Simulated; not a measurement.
A plane-wave DFT run (scalar-relativistic PAW potentials unless the input names others): input and command.

```yaml
crystal:
  lattice:
    - [4.8057595538, 0.0, 0.0]
    - [-2.4028797769, 4.161909858, 0.0]
    - [0.0, 0.0, 6.0161870367]
  atoms:
    - { symbol: Sc, position: [0.0, 0.0, 0.0] }
    - { symbol: Sc, position: [0.0, 0.0, 0.5] }
    - { symbol: Sc, position: [0.3333333333, 0.6666666667, 0.75] }
    - { symbol: Sc, position: [0.6666666667, 0.3333333333, 0.25] }
    - { symbol: Al, position: [0.3333333333, 0.6666666667, 0.25] }
    - { symbol: Al, position: [0.6666666667, 0.3333333333, 0.75] }
basis:
  ecutwfc: 30
kpoints:
  mp_grid: { grid: [12, 12, 6] }
hamiltonian:
  xc: pbe
scf:
  occupations: { method: gaussian, width: 0.1 }
  max_iter: 50
output:
  forces: true
  eigenvalues: true
  stress: true
```

```bash
dft run input.yaml --threads 1 --pin off --max-ram 2560MiB --backend cpu --events-out ev --progress --plain --runs-dir out
```

Abridged log:
```
Basis set: ecut = 30 eV, 41 PW (Γ), exchange–correlation on 18×18×24 points (8 copies of the dense FFT grid, shifted against one another)
Bands: 31, of which v1, the nominal top of the filled ones, is band 25 counted from 1 (24 counted from 0)
Symmetry: 24 space group operations
k-points: 76 of 864
SCF iter   1: F=—  HF=-8835.065831 eV  |F-HF|=—  |Δ(HF+E_count)|=         —  Δρ=8.08e-1  dr2=8.81e2  ethr=1.77e-3  ⟨swp⟩=1.0  Hψ=3412  notcnv=0
SCF iter   2: F=—  HF=-8123.069794 eV  |F-HF|=—  |Δ(HF+E_count)|=    7.12e2  Δρ=1.41e-1  dr2=5.07e1  ethr=1.77e-3  ⟨swp⟩=3.0  Hψ=6304  notcnv=0  defer=64
SCF iter   3: F=—  HF=-8097.536507 eV  |F-HF|=—  |Δ(HF+E_count)|=    2.55e1  Δρ=6.55e-2  dr2=9.19e0  ethr=1.77e-3  ⟨swp⟩=2.5  Hψ=4847  notcnv=0  defer=50
SCF iter   4: F=—  HF=-8092.900475 eV  |F-HF|=—  |Δ(HF+E_count)|=    4.64e0  Δρ=7.67e-3  dr2=1.64e-1  ethr=1.77e-3  ⟨swp⟩=2.4  Hψ=4407  notcnv=0  defer=56
SCF iter   5: F=—  HF=-8092.817916 eV  |F-HF|=—  |Δ(HF+E_count)|=   8.26e-2  Δρ=3.36e-3  dr2=3.96e-2  ethr=3.28e-4  ⟨swp⟩=1.3  Hψ=2769  notcnv=0  defer=58
SCF iter   6: F=—  HF=-8092.792125 eV  |F-HF|=—  |Δ(HF+E_count)|=   2.58e-2  Δρ=8.65e-4  dr2=1.99e-3  ethr=7.92e-5  ⟨swp⟩=2.0  Hψ=2693  notcnv=0  defer=58
SCF iter   7: F=—  HF=-8092.790961 eV  |F-HF|=—  |Δ(HF+E_count)|=   1.16e-3  Δρ=2.07e-4  dr2=1.04e-4  ethr=3.97e-6  ⟨swp⟩=1.9  Hψ=2725  notcnv=0  defer=58
SCF iter   8: F=—  HF=-8092.790910 eV  |F-HF|=—  |Δ(HF+E_count)|=   5.10e-5  Δρ=3.12e-5  dr2=2.04e-6  ethr=2.08e-7  ⟨swp⟩=2.0  Hψ=2994  notcnv=0  defer=58
SCF iter   9: F=—  HF=-8091.852521 eV  |F-HF|=—  |Δ(HF+E_count)|=   9.38e-1  Δρ=1.61e-4  dr2=3.59e-5  ethr=4.09e-9  ⟨swp⟩=3.7  Hψ=6458  notcnv=0  defer=60
SCF iter  10: F=—  HF=-8091.852519 eV  |F-HF|=—  |Δ(HF+E_count)|=   1.57e-6  Δρ=1.52e-4  dr2=3.16e-5  ethr=4.09e-9  ⟨swp⟩=1.0  Hψ=2295  notcnv=0  defer=60
SCF iter  11: F=-8091.852509 eV  HF=-8091.852509 eV  |F-HF|=1.75e-8  |Δ(HF+E_count)|=   1.05e-5  Δρ=7.53e-6  dr2=5.52e-8  ethr=2.00e-10  ⟨swp⟩=6.8  Hψ=11190  notcnv=0
the search or the solves at the SCF's close seem to have found levels that the self-consistency loop had missed (the run counts 1). By its estimate they hold under 1e-12 electrons; where the run keeps them, the occupations were computed again with them
SCF 1 converged in 11 iterations: F = -8091.852509 eV  dr2 = 5.52e-8
SCF converged after 11 iterations
Free energy (F): -8091.852509 eV
Harris-Foulkes:  -8091.852509 eV  (|F-HF|=1.75e-8)
Internal energy: -8091.832318 eV  (E = F + TS)
E sigma→0 (E₀):  -8091.842413 eV
Entropy (-TS):   -0.020191 eV (-3.365 meV/atom)
Fermi energy:    19.175929 eV
--- Forces (eV/Å), atoms counted from 1 ---
  atom   1  Sc     0.00000000     0.00000000     0.00000000
  atom   2  Sc     0.00000000     0.00000000     0.00000000
  atom   3  Sc     0.00000000     0.00000000     0.00000000
  atom   4  Sc     0.00000000     0.00000000     0.00000000
  atom   5  Al     0.00000000     0.00000000     0.00000000
  atom   6  Al     0.00000000     0.00000000     0.00000000
--- Stress (GPa, compression-positive) ---
    -1137.891065       0.000000       0.000000
        0.000000   -1137.891065       0.000000
        0.000000       0.000000   -1139.303327
  P = ⅓ Tr σ = -1138.3618 GPa (-11383.618 kbar)
```

Task: What should be changed?

Result: The fault is a cutoff far too low (basis.ecutwfc: 420 → 30, the first being the value of the sound run). Setting it back cures it. The log, from which this was withheld above, says: «Warning: basis.ecutwfc = 30 eV is below the records' recommended 420 eV, and the density's cutoff is lower with it unless basis.ecutrho_ratio is high enough to keep the records' density cutoff: compare with a run at a higher cutoff» The run converged all the same, with an energy at zero smearing 254.7 eV/atom above the reference's, pressure -1138.36 GPa, largest force 0.000 eV/Å, no gap on the mesh, so convergence alone doesn't show that an input is right. A reference run on usual settings, whose relaxation ended at this geometry, converged, and the end of its own relaxation has pressure 4.86 GPa, largest force 0.000 eV/Å, no gap on the mesh (its cell was held, or driven to that pressure on purpose).

It took 2.9 s on 1 thread of Intel(R) Xeon(R) Platinum 8259CL CPU @ 2.50GHz (Skylake/Cascade Lake), with other jobs on the host, peak memory 0.33 GiB.